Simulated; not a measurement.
**Varying the input for BaBiAu**

The reference input for the program (plane-wave DFT with PAW):

```yaml
crystal:
  lattice:
    - [4.8859999468, 0.0, 0.0]
    - [-2.4429999734, 4.2314000768, 0.0]
    - [0.0, 0.0, 9.241]
  atoms:
    - { symbol: Ba, position: [0.3333333333, 0.6666666667, 0.25] }
    - { symbol: Ba, position: [0.6666666667, 0.3333333333, 0.75] }
    - { symbol: Bi, position: [0.3333333333, 0.6666666667, 0.75] }
    - { symbol: Bi, position: [0.6666666667, 0.3333333333, 0.25] }
    - { symbol: Au, position: [0.0, 0.0, 0.0] }
    - { symbol: Au, position: [0.0, 0.0, 0.5] }
basis:
  ecutwfc: 420
kpoints:
  mp_grid: { grid: [3, 3, 2] }
hamiltonian:
  xc: pbe
scf:
  occupations: { method: gaussian, width: 0.1 }
output:
  forces: true
  stress: true
  eigenvalues: true
```

Command:

```bash
dft run input.yaml --threads 1 --pin off --max-ram 1331MiB --backend cpu --events-out ev --progress --plain --runs-dir out
```

The run converges in 7 SCF iterations on 6 irreducible k-points: pressure 12.51 GPa, no gap.

Settings here are deliberately varied, not converged. Each trial's input is given as a difference from the reference's; energies are extrapolated to zero smearing where there is one, and pressure is positive in compression.

Trial 1:

```diff
 crystal:
   atoms:
-    - { symbol: Ba, position: [0.3333333333, 0.6666666667, 0.25] }
-    - { symbol: Ba, position: [0.6666666667, 0.3333333333, 0.75] }
-    - { symbol: Bi, position: [0.3333333333, 0.6666666667, 0.75] }
-    - { symbol: Bi, position: [0.6666666667, 0.3333333333, 0.25] }
-    - { symbol: Au, position: [0.0, 0.0, 0.0] }
-    - { symbol: Au, position: [0.0, 0.0, 0.5] }
+    - { symbol: Ba, position: [0.3611956062, 0.6578179045, 0.2371884846] }
+    - { symbol: Ba, position: [0.6790531048, 0.2986900991, 0.765722083] }
+    - { symbol: Bi, position: [0.3421132039, 0.6786753905, 0.7528957095] }
+    - { symbol: Bi, position: [0.6788269372, 0.3609800443, 0.2663571574] }
+    - { symbol: Au, position: [0.0045272268, -0.009562817, -0.0170395287] }
+    - { symbol: Au, position: [0.0106314805, 0.0514251242, 0.4990806718] }
 basis:
-  ecutwfc: 420
+  ecutwfc: 60
 kpoints:
-  mp_grid: { grid: [3, 3, 2] }
+  mp_grid: { kspacing: 0.81 }
 scf:
-  occupations: { method: gaussian, width: 0.1 }
+  occupations: { method: fermi_dirac, width: 0.027 }
+  max_iter: 40
+relax:
+  adjacent_minimum: "off"
+  f_tol: 0.03
+  max_steps: 5
+  cell: { fix: [shape] }
```

It warns that the cutoff lies under the recommended one, 420 eV for these potentials. The run stops unconverged after 60 SCF iterations:

```text
Error: variable-cell relaxation did not converge after 5 steps: max|allowed force component| = 4.84e0 eV/Å (threshold 3.0e-2), largest principal stress residual = 7.81e0 GPa on the free part of the cell (threshold 5.0e-2). Raise `relax.max_steps` over both its present limit and 5 …
```

Next try, with these keys changed back:

```diff
-relax:
-  adjacent_minimum: "off"
-  f_tol: 0.03
-  max_steps: 5
-  cell: { fix: [shape] }
```

The run converges in 13 SCF iterations on 4 irreducible k-points: energy 396 eV per atom above the reference, pressure -47.26 GPa (unreliable at so low a cutoff), largest force 3.954 eV/Å (unreliable too), no gap. It warns that the cutoff lies under the recommended one, 420 eV for these potentials.

Trial 2:

```diff
 kpoints:
-  mp_grid: { grid: [3, 3, 2] }
+  mp_grid: { grid: [2, 2, 3] }
```

The run converges in 7 SCF iterations on 4 irreducible k-points: energy 138 meV per atom above the reference, pressure 13.58 GPa, no gap.

Cost: 4 timed runs behind this (inputs of 6 atoms; 1 unconverged or failed) lasted 3.6 to 14 s of wall time each, on one thread (processor not recorded). The program was a development build.
